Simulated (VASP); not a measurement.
# MgTe (P6_3mc) in VASP: a series of runs, part 2 of 3

VASP 6.6.1.

## 3. Born charges and dielectric tensor, PBEsol

Input file INCAR:

```
  ALGO = Fast
  EDIFF = 1E-8
  ENCUT = 520
  GGA = PS
  IBRION = 8
  ISIF = 2
  ISMEAR = 0
  LASPH = T
  LCHARG = F
  LEPSILON = T
  LREAL = F
  LWAVE = F
  NELM = 60
  PREC = Accurate
  SIGMA = 0.02
```

Input file KPOINTS:

```
k-points
0
Gamma
  7 7 4
```

Input file POSCAR:

```
MgTe
1.0
    4.5200000000      0.0000000000      0.0000000000
   -2.2600000000      3.9144348251      0.0000000000
    0.0000000000      0.0000000000      7.3300000000
Te Mg
2 2
Direct
    0.6666666667      0.3333333333      0.8850000000
    0.3333333333      0.6666666667      0.3850000000
    0.6666666667      0.3333333333      0.5000000000
    0.3333333333      0.6666666667      0.0000000000
```

Potentials or basis: VASP PAW PBE potentials, release 64 (Te, Mg).

Started as:

```sh
$ cat potpaw_PBE.64/Te/POTCAR potpaw_PBE.64/Mg/POTCAR > POTCAR
$ mpirun -np 1 vasp_std > vasp.out
```

OUTCAR:

```text
EDIFF = 1E-8
   ENCUT = 520
   GGA = PS
   IBRION = 8
   ISIF = 2
   ISMEAR = 0
   LASPH = T
   LEPSILON = T
   LREAL = F
   NELM = 60
   PREC = Accurate

 ion  position               nearest neighbor table
   1  0.667  0.333  0.885-   4 2.74   4 2.74   4 2.74   3 2.82
   2  0.333  0.667  0.385-   3 2.74   3 2.74   3 2.74   4 2.82
   3  0.667  0.333  0.500-   2 2.74   2 2.74   2 2.74   1 2.82
   4  0.333  0.667  0.000-   1 2.74   1 2.74   1 2.74   2 2.82

  LATTYP: Found a hexagonal cell.
 ALAT       =     4.5200000000
 C/A-ratio  =     1.6216814159

  Lattice vectors:

 A1 = (   4.5200000000,   0.0000000000,   0.0000000000)
 A2 = (  -2.2600000000,   3.9144348251,   0.0000000000)
 A3 = (   0.0000000000,   0.0000000000,   7.3300000000)

Analysis of symmetry for initial positions (statically):
=====================================================================
 Subroutine PRICEL returns:
 Original cell was already a primitive cell.

 Routine SETGRP: Setting up the symmetry group for a
[... 672 lines left out ...]
          X           Y           Z          XY          YZ          ZX
  --------------------------------------------------------------------------------
  x     0.00000     0.00000     0.00000    -5.54393     0.00000    -3.61025
  y    -5.54393     5.54393     0.00000     0.00000    -3.54554     0.00000
  z    -3.67648    -3.67648     5.89236     0.00000     0.00000     0.00000

 SECOND DERIVATIVES (NOT SYMMETRIZED)
 ------------------------------------
               1X          1Y          1Z          2X          2Y          2Z          3X          3Y          3Z          4X          4Y          4Z
  1X    -5.309665    0.000000    0.000000    0.150043    0.000000    0.000000    0.162970    0.000000    0.000000    4.996651    0.000000   -0.000000
  1Y     0.000000   -5.309665    0.000000   -0.000000    0.150043    0.000000    0.000000    0.162970    0.000000   -0.000000    4.996651    0.000000
  1Z     0.000000   -0.000000   -4.941263    0.000000    0.000000    1.369025    0.000000   -0.000000    2.529505    0.000000    0.000000    1.042732
  2X     0.150043   -0.000000    0.000000   -5.309665    0.000000    0.000000    4.996651    0.000000    0.000000    0.162970    0.000000    0.000000
  2Y     0.000000    0.150043    0.000000    0.000000   -5.309665    0.000000    0.000000    4.996651   -0.000000    0.000000    0.162970   -0.000000
  2Z     0.000000    0.000000    1.369025   -0.000000    0.000000   -4.941263    0.000000    0.000000    1.042732    0.000000    0.000000    2.529505
  3X     0.161464    0.000000    0.000000    4.996517   -0.000000   -0.000000   -5.105982   -0.000000    0.000000   -0.051999    0.000000    0.000000
  3Y    -0.000000    0.161464    0.000000   -0.000000    4.996517    0.000000    0.000000   -5.105982    0.000000   -0.000000   -0.051999    0.000000
  3Z     0.000000    0.000000    2.540235   -0.000000    0.000000    1.034263    0.000000   -0.000000   -4.464301    0.000000    0.000000    0.889802
  4X     4.996517   -0.000000    0.000000    0.161464    0.000000    0.000000   -0.051999    0.000000   -0.000000   -5.105982   -0.000000   -0.000000
  4Y     0.000000    4.996517   -0.000000    0.000000    0.161464    0.000000    0.000000   -0.051999   -0.000000    0.000000   -5.105982    0.000000
  4Z     0.000000    0.000000    1.034263    0.000000   -0.000000    2.540235    0.000000    0.000000    0.889802    0.000000    0.000000   -4.464301

 Eigenvectors and eigenvalues of the dynamical matrix
 ----------------------------------------------------

   1 f  =    7.858045 THz    49.373555 2PiTHz  262.116180 cm-1    32.498250 meV
             X         Y         Z           dx          dy          dz
      2.260000  1.304812  6.487050     0.282882   -0.000004    0.000000
     -0.000000  2.609623  2.822050     0.282882   -0.000004   -0.000000
      2.260000  1.304812  3.665000    -0.648057    0.000010   -0.000000
     -0.000000  2.609623  0.000000    -0.648057    0.000010    0.000000
[... 71 lines left out ...]
  12 f/i=    0.000759 THz     0.004766 2PiTHz    0.025303 cm-1     0.003137 meV
             X         Y         Z           dx          dy          dz
      2.260000  1.304812  6.487050    -0.000000   -0.000000   -0.648106
     -0.000000  2.609623  2.822050    -0.000000   -0.000000   -0.648106
      2.260000  1.304812  3.665000    -0.000000   -0.000000   -0.282769
     -0.000000  2.609623  0.000000    -0.000000   -0.000000   -0.282769

--------------------------------------------------------------------------------------------------------

 MACROSCOPIC STATIC DIELECTRIC TENSOR IONIC CONTRIBUTION
 ------------------------------------------------------
           1.908628     0.000000     0.000000
           0.000000     1.908628    -0.000000
           0.000000    -0.000000     2.975137
 ------------------------------------------------------

 ELASTIC MODULI CONTR FROM IONIC RELAXATION (kBar)
 Direction    XX          YY          ZZ          XY          YZ          ZX
 --------------------------------------------------------------------------------
 XX        -274.6303     87.6132    149.8290      0.0000     -0.0000     -0.0000
 YY          87.6132   -274.6303    149.8290     -0.0000      0.0000     -0.0000
 ZZ         149.8290    149.8290   -240.0713     -0.0000     -0.0000      0.0000
 XY           0.0000     -0.0000     -0.0000   -181.1217     -0.0000     -0.0000
 YZ          -0.0000      0.0000     -0.0000     -0.0000    -56.6312     -0.0000
 ZX          -0.0000     -0.0000      0.0000     -0.0000     -0.0000    -66.1109
 --------------------------------------------------------------------------------

 PIEZOELECTRIC TENSOR IONIC CONTR  for field in x, y, z        (C/m^2)
          XX          YY          ZZ          XY          YZ          ZX
  --------------------------------------------------------------------------------
  x    -0.00000     0.00000     0.00000    -0.00000    -0.00000    -0.33425
  y    -0.00000     0.00000    -0.00000    -0.00000    -0.30936    -0.00000
  z    -0.49631    -0.49631     0.79524     0.00000     0.00000    -0.00000
```

OSZICAR:

```text
N       E                     dE             d eps       ncg     rms          rms(c)
DAV:   1     0.592812302867E+02    0.59281E+02   -0.55087E+03   576   0.102E+03
DAV:   2    -0.958404476456E+01   -0.68865E+02   -0.65518E+02   852   0.140E+02
DAV:   3    -0.140931674618E+02   -0.45091E+01   -0.44950E+01   752   0.405E+01
[... 12 lines left out ...]
RMM:   6    -0.281247591240E-02    0.12784E-06   -0.82335E-07  1208   0.443E-03    0.112E-03
RMM:   7    -0.281274635897E-02   -0.27045E-06   -0.64720E-07  1188   0.178E-03    0.484E-04
RMM:   8    -0.281308594152E-02   -0.33958E-06    0.28936E-07  1202   0.652E-04    0.171E-04
RMM:   9    -0.281323289021E-02   -0.14695E-06    0.39343E-07  1198   0.267E-04    0.328E-05
RMM:  10    -0.281328418723E-02   -0.51297E-07    0.12475E-07  1255   0.730E-05    0.192E-05
RMM:  11    -0.281328999345E-02   -0.58062E-08   -0.20418E-09  1253   0.265E-05    0.561E-06
 Linear response finished
```

stdout:

```text
POSCAR found type information on POSCAR TeMg
 POSCAR found :  2 types and       4 ions
 scaLAPACK will be used
 -----------------------------------------------------------------------------
|                                                                             |
|                                                                             |
|     You enforced a specific xc type in the INCAR file but a different       |
[... 47 lines left out ...]
 force on displaced ion       3 direction 1 :  -5.106   0.000   0.000
 Born effective charge ion    3 direction 1 :   1.870  -0.000   0.000
 Linear response progress:
 first order change of Fermi-energy   0.15978E+00
 force on displaced ion       3 direction 3 :   0.000  -0.000  -4.464
 Born effective charge ion    3 direction 3 :   0.000   0.000   1.951
 Born effective charges drift removed
 Linear response finished
```

It took 10 min on 1 thread of Intel Xeon Platinum 8488C (Sapphire Rapids), shared host; peak memory 0.61 GiB.

Results:

- Band gap on the k mesh: 2.44 eV, direct
- Electronic dielectric tensor (diagonal): 5.60, 5.60, 5.74
- Born charges (mean of the diagonal): Te -1.90; Mg +1.90 e
- Highest phonon frequency at Γ, LO-TO splitting left out: 262 cm⁻¹

Levels at points of the mesh, in eV from the valence-band top:
| k point | band 4 | band 5 | band 6 | band 7 | band 8 | band 9 | band 10 | band 11 | band 12 |
| --- | --- | --- | --- | --- | --- | --- | --- | --- | --- |
| (0.00, 0.00, 0.00) | -0.66 | -0.66 | -0.15 | -0.15 | 0.00 | 2.44 | 2.83 | 5.15 | 5.15 |
| (0.00, 0.00, 0.50) | -2.13 | -0.42 | -0.42 | -0.42 | -0.42 | 3.37 | 3.37 | 5.39 | 5.39 |

Phonon frequencies in cm⁻¹ (negative: imaginary):
```
              q point                              frequencies
(0.000, 0.000, 0.000)  0 0 0 39 39 111 218 247 258 258 262 262
```

Electronic dielectric tensor:
```
5.60 0.00 0.00
0.00 5.60 0.00
0.00 0.00 5.74
```

Born effective charge tensors (e):
atom 1, Te
```
-1.88  0.00  0.00
 0.00 -1.88  0.00
 0.00  0.00 -1.95
```
atom 2, Te
```
-1.88  0.00  0.00
 0.00 -1.88  0.00
 0.00  0.00 -1.95
```
atom 3, Mg
```
1.88 0.00 0.00
0.00 1.88 0.00
0.00 0.00 1.95
```
atom 4, Mg
```
1.88 0.00 0.00
0.00 1.88 0.00
0.00 0.00 1.95
```

Caveat: spin-orbit coupling is left out, which moves the levels of the heavy elements.

(Continued in part 3 of 3.)
